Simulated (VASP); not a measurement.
# Settings for Mg₂Ge: phonons at the zone centre

Mg₂Ge, Fm-3m (no. 225), 3 atoms in the cell. R2SCAN, zone-centre phonons; PAW potentials Ge_d, Mg (PBE set). VASP 6.6.1.

Wanted: optical modes within 2 cm⁻¹.

Geometry: relaxed with this functional.

POSCAR:
```
Mg2Ge
1.0
    0.0000000000      3.1785338328      3.1785338328
    3.1785338328      0.0000000000      3.1785338328
    3.1785338328      3.1785338328      0.0000000000
Ge Mg
1 2
Direct
    0.0000000000      0.0000000000      0.0000000000
    0.7500000000      0.7500000000      0.7500000000
    0.2500000000      0.2500000000      0.2500000000
```

The series start from Plane-wave cutoff (eV): 400; k mesh: 6x6x6; SCF threshold (eV): 1e-7; Precision mode: Accurate; Method: finite differences with symmetry (IBRION 6, NFREE 2, POTIM 0.015); Projectors in real space: False; Electronic algorithm: Normal; Extra support grid: no. Each series keeps the choices made before it, and each single choice may use up half of a tolerance.

## Plane-wave cutoff (eV)

| Plane-wave cutoff (eV) | Optical modes, largest deviation (cm⁻¹) | SCF iterations | Time (s) |
|---|---|---|---|
| 250 | 3.9 | 62 | 50 |
| 310 | 2.0 | 77 | 95 |
| 360 | 2.1 | 66 | 91 |
| 400 | 1.3 | 73 | 118 |
| 460 | 1.1 | 73 | 160 |
| 560 (reference) | 0.0 | 62 | 215 |

Chosen: 560; the next looser run is off by more than half of the tolerance, so convergence isn't shown beyond this value.

## k mesh

| k mesh | Optical modes, largest deviation (cm⁻¹) | SCF iterations | Time (s) |
|---|---|---|---|
| 4x4x4 | 3.4 | 68 | 142 |
| 6x6x6 | 0.5 | 62 | 215 |
| 8x8x8 (reference) | 0.0 | 62 | 205 |

Chosen: 6x6x6, the loosest value from which every tighter one stays within half of the tolerance.

## SCF threshold (eV)

| SCF threshold (eV) | Optical modes, largest deviation (cm⁻¹) | SCF iterations | Time (s) |
|---|---|---|---|
| 0.0001 | 10.6 | 31 | 74 |
| 1e-5 | 3.4 | 48 | 107 |
| 1e-6 | 0.1 | 53 | 124 |
| 1e-7 | 0.7 | 62 | 215 |
| 1e-8 (reference) | 0.0 | 89 | 249 |

Chosen: 1e-6.

## Precision mode

| Precision mode | Optical modes, largest deviation (cm⁻¹) | SCF iterations | Time (s) |
|---|---|---|---|
| Accurate | 0.0 | 53 | 124 |
| Normal | 2.1 | 53 | 102 |
| Single | 10.2 | 53 | 109 |

Chosen: Accurate; no other choice that stays within half of the tolerance saves 30 % of the time.

## Method

| Method | Optical modes, largest deviation (cm⁻¹) | Time (s) |
|---|---|---|
| finite differences with symmetry (IBRION 6, NFREE 2, POTIM 0.015) | 0.0 | 124 |
| one displacement (NFREE 1) | 1.4 | 90 |
| four displacements (NFREE 4) | 0.2 | 292 |
| POTIM 0.005 | 1.3 | 109 |
| POTIM 0.04 | 0.6 | 160 |
| no symmetry (IBRION 5) | 0.5 | 578 |

Chosen: finite differences with symmetry (IBRION 6, NFREE 2, POTIM 0.015).

## Projectors in real space

| Projectors in real space | Optical modes, largest deviation (cm⁻¹) | SCF iterations | Time (s) |
|---|---|---|---|
| False | 0.0 | 53 | 124 |
| Auto | 1.0 | 53 | 139 |

Chosen: False.

## Electronic algorithm

| Electronic algorithm | Optical modes, largest deviation (cm⁻¹) | SCF iterations | Time (s) |
|---|---|---|---|
| Normal | 0.0 | 53 | 124 |
| Fast | 0.7 | 51 | 138 |
| All | 0.2 | 57 | 200 |

Chosen: Normal.

## Extra support grid

| Extra support grid | Optical modes, largest deviation (cm⁻¹) | SCF iterations |
|---|---|---|
| no | 0.0 | 53 |
| yes | 0.1 | 53 |

Chosen: no.

## All choices together

| Input | Optical modes, largest deviation (cm⁻¹) |
|---|---|
| program defaults, k mesh 4x4x4 (naive) | 8.5 |
| chosen settings | 0.4 |
| reference settings throughout | 0.0 |

The chosen settings stay within the tolerance of the reference run, but the reference itself isn't shown to be converged in: Plane-wave cutoff (eV).

Values of the reference run: Optical modes: 221.3, 221.3, 221.3, 263.9, 263.9, 263.9 cm⁻¹.

## The input

INCAR:
```
SYSTEM = Mg2Ge
ADDGRID = .False.
ALGO = Normal
EDIFF = 1E-6
ENCUT = 560
IBRION = 6
ISIF = 2
ISMEAR = 0
KPAR = 4
LASPH = .True.
LCHARG = .False.
LMIXTAU = .True.
LREAL = .False.
LWAVE = .False.
METAGGA = R2SCAN
NELM = 120
NFREE = 2
NSW = 1
POTIM = 0.015
PREC = Accurate
SIGMA = 0.02
```

KPOINTS:
```
Automatic mesh
0
Gamma
  6 6 6
  0 0 0
```

Commands:
```
cat potpaw_PBE.64/Ge_d/POTCAR potpaw_PBE.64/Mg/POTCAR > POTCAR
mpirun -np 4 vasp_std > vasp.out
```

Limits: the long-range field of polar modes isn't in these frequencies, so the longitudinal modes come out as transverse ones; the cell was relaxed beforehand at a higher cutoff and on a dense mesh; whether these settings would do for relaxing it wasn't tried.

The chosen input took VASP 6.6.1 124 s on 4 cores (Intel Xeon Platinum 8124M @ 3.00GHz (Skylake/Cascade Lake)), a shared host.

## An input that fails: too few electronic steps

The SCF loop stops at its limit of 4 steps, so the numbers aren't converged.

Changes against the starting input:
```
- NELM = 120
+ NELM = 4
```
